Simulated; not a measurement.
# AlCu (P-1): reference runs

Reference runs on AlCu: the cell as given and a disturbed copy.

Everything below comes from runs of the program. Logs are shortened: lines on timing, memory, paths and dates and some standing lists are left out, and cuts for length are marked.

### Step 1. Starting point

The typed cell holds 10 atoms: a = 4.056 Å, b = 6.315 Å, c = 6.325 Å, α = 65.49°, β = 71.36°, γ = 71.44°.

The cell comes from a database or a generator and needn't be the stable form of this composition.

### Step 2. Single point, PBE

input.yaml

```yaml
crystal:
  lattice:
    - [4.0557218394, 0.0, 0.0]
    - [2.0103045806, 5.9866617049, 0.0]
    - [2.0213045388, 2.0893196188, 5.616871013]
  atoms:
    - { symbol: Cu, position: [0.10904642, 0.22745456, 0.55437464] }
    - { symbol: Cu, position: [0.89095358, 0.77254544, 0.44562536] }
    - { symbol: Cu, position: [0.26030279, 0.75849304, 0.72416837] }
    - { symbol: Cu, position: [0.73969721, 0.24150696, 0.27583163] }
    - { symbol: Cu, position: [0.0, 0.0, 0.0] }
    - { symbol: Al, position: [0.37683209, 0.00622908, 0.23940829] }
    - { symbol: Al, position: [0.62316791, 0.99377092, 0.76059171] }
    - { symbol: Al, position: [0.15485029, 0.53951644, 0.15042259] }
    - { symbol: Al, position: [0.84514971, 0.46048356, 0.84957741] }
    - { symbol: Al, position: [0.5, 0.5, 0.5] }
kpoints:
  mp_grid: { grid: [7, 5, 5] }
scf:
  occupations: { method: fermi_dirac, width: 0.05 }
hamiltonian:
  xc: pbe
  pseudopotentials: { kind: all_electron, lapw: { basis_error: 0.001 } }
output:
  forces: true
  stress: true
  eigenvalues: true
  populations: true
```

Potentials or basis: all-electron LAPW, scalar-relativistic.

The run is started by

```console
dft run input.yaml --threads 8 --pin off --max-ram 24576MiB --backend cpu --events-out ev --progress --plain --runs-dir out
```

The log of the run:

```text
Warning: RAYON_NUM_THREADS=8 ignored (pool sized by the plan → 8); use --threads N
Cu: projections on atomic orbitals take those of the free atom 1s2 2s2 2p6 3s2 3p6 3d10 4s1, of charge +0.00 (hamiltonian.pseudopotentials.projection_atoms)
Al: projections on atomic orbitals take those of the free atom 1s2 2s2 2p6 3s2 3p1, of charge +0.00 (hamiltonian.pseudopotentials.projection_atoms)
LAPW: plane waves up to 8.859 Å⁻¹, error target 1.0e-3 eV per atom; small_component_spin mean_spin; Al in spheres of 1.107 Å, 11 of its electrons in bands, Dirac shells []; Cu in spheres of 1.270 Å, 19 of its electrons in bands, Dirac shells [] (how accurate: hamiltonian.pseudopotentials.lapw.basis_error, Limitations)
Engine: dft, x86_64-unknown-linux-gnu
Pseudopotentials: kind: all_electron
Pseudopotential: Cu, LAPW, valence charge 19, lapw/all_electron/scalar/gaussian/Cu, Koelling and Harmon's equation, gaussian nucleus
Pseudopotential: Al, LAPW, valence charge 11, lapw/all_electron/scalar/gaussian/Al, Koelling and Harmon's equation, gaussian nucleus
Functional definition: PBE
  parameter kappa = 0.804
  parameter beta = 0.06672455060314922
  exchange = pbe_x(kappa = kappa, mu = beta*pi^2/3)
  correlation = pbe_c(beta = beta)
Crystal: 10 atoms, lattice volume = 136.379 Å³
Basis set: ecut = 299.043216681228 eV, 1585 PW (Γ), exchange–correlation at level 2
Bands: 90, of which v1, the nominal top of the filled ones, is band 75 counted from 1 (74 counted from 0)
Symmetry: 2 space group operations
Space group: P-1 (ITA 2), of the structure as read, at distance tolerance 5.1e-5 Å
k-points: 88 of 175
Non-local potential: Cu, projectors of the file, none
Non-local potential: Al, projectors of the file, none
Initial density: superposition of atomic densities (chi_scale 0.1, normalization cell, long waves kept (reshape's long-wave potential 0.03 eV rms))
Initial wavefunctions: plane waves of lowest kinetic energy (no species holds an atomic orbital)
Functional: x = pbe(κ = 0.804, μ = 0.2195149727645171), c = pbe(β = 0.06672455060314922)
iter 1 solved again at ethr=4.85e-3 eV; its pass at ethr=1.00e-1 eV (dr2=7.27e0 eV) is discarded
SCF iter   1: F=—  HF=-258220.781791 eV  |F-HF|=—  |Δ(HF+E_count)|=         —  Δρ=6.45e-2  dr2=7.28e0  ethr=4.85e-3  ⟨swp⟩=2.0  Hψ=52008  notcnv=0
preconditioner: auto → Kerker (q_TF=auto, 2.772 Å⁻¹)  [metal: Δε(μ)=0.026 eV  Ē_g=7.380 eV  σ=0.050 eV  W_gap=0.13  n_scr=46 (ndim 8)  ℏωp=26.6 eV  f_vac=0.000  D(μ)=2.56/eV (n_scr^D=16)]
SCF iter   2: F=—  HF=-258244.371726 eV  |F-HF|=—  |Δ(HF+E_count)|=    2.36e1  Δρ=5.35e-2  dr2=8.24e0  ethr=4.85e-3  ⟨swp⟩=3.0  Hψ=27301  notcnv=0
SCF iter   3: F=—  HF=-258216.540239 eV  |F-HF|=—  |Δ(HF+E_count)|=    2.78e1  Δρ=2.89e-2  dr2=2.67e0  ethr=4.85e-3  ⟨swp⟩=2.0  Hψ=23145  notcnv=0
iter 4 solved again at ethr=1.13e-4 eV; its pass at ethr=1.78e-3 eV (dr2=1.69e-1 eV) is discarded
SCF iter   4: F=—  HF=-258211.420997 eV  |F-HF|=—  |Δ(HF+E_count)|=    5.12e0  Δρ=1.25e-2  dr2=1.69e-1  ethr=1.13e-4  ⟨swp⟩=2.0  Hψ=40296  notcnv=0
SCF iter   5: F=—  HF=-258211.571851 eV  |F-HF|=—  |Δ(HF+E_count)|=         —  Δρ=1.03e-2  dr2=2.87e-1  ethr=1.12e-4  ⟨swp⟩=3.0  Hψ=24081  notcnv=0
the basis was enlarged: its passes take 800.4 KiB over the memory plan, 8 of 8 planned eigensolver slots
SCF iter   6: F=—  HF=-258211.240829 eV  |F-HF|=—  |Δ(HF+E_count)|=   3.31e-1  Δρ=2.60e-3  dr2=2.36e-2  ethr=1.12e-4  ⟨swp⟩=2.6  Hψ=23224  notcnv=0
SCF iter   7: F=—  HF=-258211.230124 eV  |F-HF|=—  |Δ(HF+E_count)|=   1.07e-2  Δρ=8.02e-4  dr2=2.37e-3  ethr=1.58e-5  ⟨swp⟩=2.0  Hψ=21873  notcnv=0
SCF iter   8: F=—  HF=-258211.230414 eV  |F-HF|=—  |Δ(HF+E_count)|=   2.90e-4  Δρ=7.04e-4  dr2=1.73e-3  ethr=1.58e-6  ⟨swp⟩=2.0  Hψ=21875  notcnv=0  recentre
SCF iter   9: F=—  HF=-258211.229909 eV  |F-HF|=—  |Δ(HF+E_count)|=   5.05e-4  Δρ=6.04e-4  dr2=1.03e-3  ethr=1.16e-6  ⟨swp⟩=2.0  Hψ=21874  notcnv=0
SCF iter  10: F=—  HF=-258211.229465 eV  |F-HF|=—  |Δ(HF+E_count)|=   4.44e-4  Δρ=3.62e-4  dr2=3.43e-4  ethr=6.89e-7  ⟨swp⟩=2.0  Hψ=21874  notcnv=0
SCF iter  11: F=—  HF=-258211.229248 eV  |F-HF|=—  |Δ(HF+E_count)|=   2.17e-4  Δρ=7.70e-5  dr2=1.32e-5  ethr=2.28e-7  ⟨swp⟩=2.0  Hψ=21874  notcnv=0
SCF iter  12: F=—  HF=-258211.229250 eV  |F-HF|=—  |Δ(HF+E_count)|=   2.28e-6  Δρ=3.73e-5  dr2=3.92e-6  ethr=8.82e-9  ⟨swp⟩=2.0  Hψ=21874  notcnv=0
SCF iter  13: F=—  HF=-258211.229248 eV  |F-HF|=—  |Δ(HF+E_count)|=   2.31e-6  Δρ=8.79e-6  dr2=1.21e-7  ethr=2.61e-9  ⟨swp⟩=2.0  Hψ=21874  notcnv=0
SCF iter  14: F=—  HF=-258211.229248 eV  |F-HF|=—  |Δ(HF+E_count)|=   3.46e-9  Δρ=4.78e-6  dr2=4.17e-8  ethr=8.06e-11  ⟨swp⟩=2.1  Hψ=21881  notcnv=0
SCF iter  15: F=—  HF=-258211.229248 eV  |F-HF|=—  |Δ(HF+E_count)|=   8.62e-8  Δρ=5.66e-6  dr2=8.28e-8  ethr=2.78e-11  ⟨swp⟩=3.0  Hψ=23821  notcnv=0  recentre
SCF iter  16: F=-258211.229248 eV  HF=-258211.229248 eV  |F-HF|=7.28e-10  |Δ(HF+E_count)|=   1.03e-7  Δρ=9.35e-7  dr2=1.48e-9  ethr=2.78e-11  ⟨swp⟩=2.9  Hψ=22009  notcnv=0
SCF 1 converged in 16 iterations: F = -258211.229248 eV  dr2 = 1.48e-9
SCF converged after 16 iterations
Free energy (F): -258211.229248 eV
Harris-Foulkes:  -258211.229248 eV  (|F-HF|=7.28e-10)
Internal energy: -258211.212750 eV  (E = F + TS)
E sigma→0 (E₀):  -258211.220999 eV
Entropy (-TS):   -0.016498 eV (-1.650 meV/atom)
Fermi energy:    13.562931 eV
--- Per-component energies (eV) ---
  E_band       = -4530.919206
  E_kinetic    = 262158.886225
  E_xc         = -11741.462437
  E_electrostatic = -508628.636537  (all electrons and nuclei)
  E_smearing   = -0.016498  (= −TS)
  E_closure    = 0.000000  (closes the sum)
  E_atoms      = -258171.576901  (free atoms, spherical and without spin; not in F)
  Σ components = -258211.229248   (vs F -258211.229248, Δ=0.00e0)
  Basis errors (estimates in eV, not in F): energy 2.6e-4 per atom: plane waves 2.3e-4 (1.3e-4 summed), levels above the bands 1.1e-51, relativity 5.0e-9, radial functions 3.7e-5, core shells 1.5e-10; eigenvalues (radial functions only) 7.5e-7; not estimated: angular momenta, meshes, grids; target (lapw.basis_error) 1.0e-3; muffin-tin radii Al 1.107 Å, Cu 1.270 Å
--- Forces (eV/Å), atoms counted from 1 ---
  atom   1  Cu    -0.00033510     0.02736218    -0.01398127
  atom   2  Cu     0.00033510    -0.02736218     0.01398127
  atom   3  Cu    -0.04565131     0.02450754     0.02261321
  atom   4  Cu     0.04565131    -0.02450754    -0.02261321
  atom   5  Cu     0.00000000     0.00000000     0.00000000
  atom   6  Al    -0.00136403    -0.00706032    -0.07336716
  atom   7  Al     0.00136403     0.00706032     0.07336716
  atom   8  Al    -0.01318833    -0.01434108    -0.06599838
  atom   9  Al     0.01318833     0.01434108     0.06599838
  atom  10  Al     0.00000000     0.00000000     0.00000000
  max |Σ_I F_I| component: 0.00e0 eV/Å
--- Stress (GPa, compression-positive) ---
        4.633106       0.133315      -0.176770
        0.133315       3.960712       0.014361
       -0.176770       0.014361       3.767432
  P = ⅓ Tr σ = 4.1204 GPa (41.204 kbar)
--- Band table (eV; the first three rows and the last of 88) ---
  k-point 0: bands = ["-100.3511", "-100.3510", "-100.2684", "-100.2683", "-100.1942", "-89.9986", "-89.9977", "-89.9530", "-89.9527", "-89.9034", "-57.7416", "-57.7400", "-57.7044", "-57.7035", "-57.6928", "-57.6923", "-57.6536", "-57.6525", "-57.6338", "-57.6303", "-57.6084", "-57.6076", "-57.6023", "-57.5364", "-57.5182", "-51.4750", "-51.4698", "-51.4676", "-51.4642", "-51.4443", "-51.4436", "-51.4391", "-51.4387", "-51.4171", "-51.4120", "-51.3931", "-51.3922", "-51.3920", "-51.3589", "-51.3389", "2.4564", "6.5967", "6.6653", "6.8206", "6.9950", "7.7596", "7.8483", "8.4008", "8.4772", "8.6535", "8.7223", "8.8121", "8.8536", "8.9205", "9.0602", "9.2110", "9.2950", "9.3040", "9.3849", "9.4115", "9.6016", "9.6164", "9.7269", "9.7927", "9.8691", "9.9219", "10.1573", "10.2158", "10.4951", "10.7156", "10.8352", "11.2000", "12.9562", "13.2560", "14.4487", "14.7232", "14.8509", "15.4998", "15.5710", "15.7348", "16.7999", "17.4164", "19.5943", "19.7184", "19.8462", "19.9426", "20.0035", "20.1936", "20.2295", "20.5830"]
  k-point 1: bands = ["-100.3511", "-100.3510", "-100.2684", "-100.2683", "-100.1942", "-89.9986", "-89.9977", "-89.9530", "-89.9527", "-89.9034", "-57.7418", "-57.7398", "-57.7045", "-57.7035", "-57.6928", "-57.6923", "-57.6536", "-57.6526", "-57.6339", "-57.6301", "-57.6085", "-57.6075", "-57.6023", "-57.5365", "-57.5182", "-51.4750", "-51.4698", "-51.4676", "-51.4642", "-51.4443", "-51.4435", "-51.4391", "-51.4387", "-51.4170", "-51.4120", "-51.3931", "-51.3922", "-51.3920", "-51.3589", "-51.3389", "2.6405", "5.4129", "6.3584", "7.0511", "7.4744", "7.9230", "8.1315", "8.4476", "8.5406", "8.6976", "8.8074", "8.8462", "8.8598", "8.8657", "9.0496", "9.1284", "9.1436", "9.2389", "9.4944", "9.5888", "9.6080", "9.6106", "9.8084", "9.8969", "9.9432", "9.9839", "10.1172", "10.1613", "10.4318", "10.6978", "11.1770", "11.7748", "12.5810", "13.4955", "13.7380", "14.2685", "14.6574", "15.4383", "15.6517", "16.4769", "17.3389", "17.7011", "18.3586", "18.4061", "18.8493", "19.1725", "19.6636", "20.2279", "20.4032", "20.7930"]
  k-point 2: bands = ["-100.3511", "-100.3510", "-100.2684", "-100.2683", "-100.1942", "-89.9986", "-89.9977", "-89.9530", "-89.9527", "-89.9034", "-57.7421", "-57.7397", "-57.7045", "-57.7035", "-57.6928", "-57.6922", "-57.6535", "-57.6526", "-57.6340", "-57.6297", "-57.6087", "-57.6073", "-57.6023", "-57.5367", "-57.5181", "-51.4751", "-51.4697", "-51.4677", "-51.4642", "-51.4444", "-51.4434", "-51.4390", "-51.4389", "-51.4169", "-51.4121", "-51.3931", "-51.3922", "-51.3919", "-51.3589", "-51.3389", "3.1539", "4.2560", "6.1548", "6.7903", "7.8900", "8.1071", "8.2427", "8.5761", "8.7397", "8.7496", "8.7873", "8.8174", "8.8770", "8.8946", "8.9912", "9.0540", "9.1600", "9.2617", "9.4293", "9.5776", "9.7105", "9.7970", "9.8362", "9.9278", "10.0172", "10.0457", "10.1619", "10.1684", "10.3726", "10.6914", "12.4128", "12.4270", "12.6861", "12.8976", "12.9508", "14.4983", "15.1893", "15.2599", "15.2984", "15.5979", "16.7014", "16.7264", "17.7172", "18.0167", "19.2211", "19.3450", "19.8035", "19.9944", "20.7547", "21.0143"]
  k-point 87: bands = ["-100.3510", "-100.3510", "-100.2685", "-100.2683", "-100.1942", "-89.9982", "-89.9980", "-89.9530", "-89.9527", "-89.9034", "-57.7427", "-57.7404", "-57.7028", "-57.7025", "-57.6934", "-57.6933", "-57.6542", "-57.6540", "-57.6328", "-57.6297", "-57.6084", "-57.6069", "-57.6024", "-57.5366", "-57.5181", "-51.4739", "-51.4730", "-51.4652", "-51.4647", "-51.4440", "-51.4438", "-51.4392", "-51.4386", "-51.4168", "-51.4121", "-51.3931", "-51.3925", "-51.3919", "-51.3589", "-51.3389", "5.0744", "5.3778", "5.9956", "6.7773", "7.0116", "7.9374", "8.1042", "8.3497", "8.4601", "8.6278", "8.7536", "8.8941", "8.9469", "9.0603", "9.1039", "9.2932", "9.3828", "9.4254", "9.4565", "9.4743", "9.5619", "9.6474", "9.7014", "9.8499", "9.9121", "10.0180", "10.0576", "10.1076", "10.1417", "10.1944", "10.8434", "11.1024", "11.4086", "11.6506", "12.2762", "12.5983", "13.8751", "14.8633", "15.7876", "15.8987", "17.3454", "18.3255", "18.6522", "18.8155", "19.1250", "19.4159", "19.7792", "20.4451", "21.1062", "21.3307"]
--- Löwdin populations: 10 sites ---
  site symbol       q [e]
     0     Cu     28.3078
     1     Cu     28.3078
     2     Cu     28.3006
     3     Cu     28.3006
     4     Cu     28.3204
     5     Al     13.6603
     6     Al     13.6603
     7     Al     13.4488
     8     Al     13.4488
     9     Al     13.5093
  spilling = 0.003502 (of n_electrons = 210.000000)
```

Wall time 90 s (8 threads of Intel Xeon Platinum 8259CL at 2.50GHz (Skylake/Cascade Lake), shared host); peak memory 2.7 GiB.

Results:

| Property | Result |
| --- | --- |
| Free energy | -258211.2292 eV |
| Pressure | 4.1 GPa |
| Largest force | 0.074 eV/Å |
| Band gap on the k mesh | none (metal or under the smearing width) |
| Loewdin charges | Cu +0.69, +0.70, +0.68; Al -0.66, -0.45, -0.51 e |

Forces in eV/Å, atoms in the order of the input:
```
Cu   0.000  0.027 -0.014
Cu   0.000 -0.027  0.014
Cu  -0.046  0.025  0.023
Cu   0.046 -0.025 -0.023
Cu   0.000  0.000  0.000
Al  -0.001 -0.007 -0.073
Al   0.001  0.007  0.073
Al  -0.013 -0.014 -0.066
Al   0.013  0.014  0.066
Al   0.000  0.000  0.000
```

Stress tensor (GPa, compression positive):
```
 4.63  0.13 -0.18
 0.13  3.96  0.01
-0.18  0.01  3.77
```

Caveat: the atomic charges don't sum to the cell's charge.

(Continued in part 2 of 2.)
